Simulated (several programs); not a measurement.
What each method gives for Y2Ti2S2O5 (I4/mmm)

An 11-atom cell of Y2Ti2S2O5 (I4/mmm) from a materials database, relaxed with r2SCAN in the unnamed code, was computed with several methods. It is tetragonal, I4/mmm (No. 139); conventional cell a = 3.770 Å, c = 22.960 Å, 14.83 Å³ an atom. Around Y lie 4 O at 2.43 Å and 5 S at 2.81–2.97 Å; around Ti lie 5 O at 1.80–1.94 Å and 1 S at 2.90 Å; around S lie 5 Y at 2.81–2.97 Å and 1 Ti at 2.90 Å; around O lie 2 Ti at 1.80 Å; around O lie 2 Ti at 1.94 Å and 2 Y at 2.43 Å. The values are computed, spin-unpolarised, and not measurements.

```cif
data_structure
_symmetry_space_group_name_H-M 'I4/mmm'
_symmetry_Int_Tables_number 139
_cell_length_a 3.7700
_cell_length_b 3.7700
_cell_length_c 22.9597
_cell_angle_alpha 90.000
_cell_angle_beta 90.000
_cell_angle_gamma 90.000
_cell_volume 326.33
loop_
_atom_site_label
_atom_site_type_symbol
_atom_site_symmetry_multiplicity
_atom_site_Wyckoff_symbol
_atom_site_fract_x
_atom_site_fract_y
_atom_site_fract_z
_atom_site_occupancy
Y1 Y 4 e 0.50000 0.50000 0.16610 1
Ti1 Ti 4 e 0.50000 0.50000 0.42168 1
S1 S 4 e 0.50000 0.50000 0.29531 1
O1 O 2 a 0.00000 0.00000 0.00000 1
O2 O 8 g 0.00000 0.50000 0.40088 1
```

Gaps and times are for a single point on this cell; volume and bulk modulus come from each method's own relaxation or energy curve at fixed shape, which is too stiff where a cell has free coordinates or axes. Times are rough, from shared hosts (AMD EPYC 9R45; Arm Neoverse V2), and each method has its own mesh and cell size. A double dagger marks a value from a curve with shape and coordinates held. Gaps from k meshes are read at a limited set of points (mesh, symmetry points, PBE's band edges), so each method's own least gap may be somewhat smaller. Minimal bases can be far off for gaps. Times of the plane-wave ladder aren't listed, since it ran on unlike processors and cards. d marks a direct gap, i an indirect one (no mark: not told apart), a dash a value that wasn't computed or didn't pass its checks.

```json
{"method": "PBEsol", "kind": "semilocal", "gap (eV)": "–", "own volume (Å³/atom)": "14.53", "bulk modulus (GPa)": "–", "atoms computed": "11", "processor time": "–"}
{"method": "light PBE (260 eV and a coarse mesh)", "kind": "light plane-wave", "gap (eV)": "0.83 d", "own volume (Å³/atom)": "–", "bulk modulus (GPa)": "–", "atoms computed": "11", "processor time": "4.6 s"}
{"method": "LDA", "kind": "semilocal", "gap (eV)": "0.67 d", "own volume (Å³/atom)": "14.16", "bulk modulus (GPa)": "–", "atoms computed": "11", "processor time": "–"}
{"method": "PBE", "kind": "semilocal", "gap (eV)": "0.84 d", "own volume (Å³/atom)": "15.04", "bulk modulus (GPa)": "147‡", "atoms computed": "11", "processor time": "–"}
{"method": "r2SCAN", "kind": "semilocal", "gap (eV)": "1.14 d", "own volume (Å³/atom)": "14.83", "bulk modulus (GPa)": "159‡", "atoms computed": "11", "processor time": "–"}
{"method": "PBE+SOC", "kind": "semilocal", "gap (eV)": "0.79 d", "own volume (Å³/atom)": "–", "bulk modulus (GPa)": "–", "atoms computed": "11", "processor time": "–"}
{"method": "PBE/SZV (CP2K)", "kind": "small basis", "gap (eV)": "0.10 d", "own volume (Å³/atom)": "14.65‡", "bulk modulus (GPa)": "172‡", "atoms computed": "11", "processor time": "–"}
{"method": "PBE/DZVP (CP2K)", "kind": "small basis", "gap (eV)": "0.78 d", "own volume (Å³/atom)": "–", "bulk modulus (GPa)": "–", "atoms computed": "11", "processor time": "–"}
{"method": "HSE06", "kind": "hybrid", "gap (eV)": "1.96 d", "own volume (Å³/atom)": "–", "bulk modulus (GPa)": "–", "atoms computed": "11", "processor time": "–"}
{"method": "PBE0", "kind": "hybrid", "gap (eV)": "2.68 d", "own volume (Å³/atom)": "–", "bulk modulus (GPa)": "–", "atoms computed": "11", "processor time": "–"}
{"method": "DDH-PBE0", "kind": "hybrid", "gap (eV)": "1.89 d", "own volume (Å³/atom)": "–", "bulk modulus (GPa)": "–", "atoms computed": "11", "processor time": "–"}
```

Against HSE06 (1.96 eV) and with closed or daggered gaps left aside, the nearest gap at the points sampled is that of DDH-PBE0 (-0.07 eV) and the farthest that of PBE/SZV (CP2K) (-1.86 eV). HSE06 is only a yardstick of convenience, and nearness to it can be luck.

Volumes against r2SCAN's: PBEsol -2.1 %, LDA -4.5 %, PBE +1.4 %.

Runs without a result: GLLB-SC (GPAW) (single point, out of time).

Only the rows marked +SOC include spin-orbit coupling.
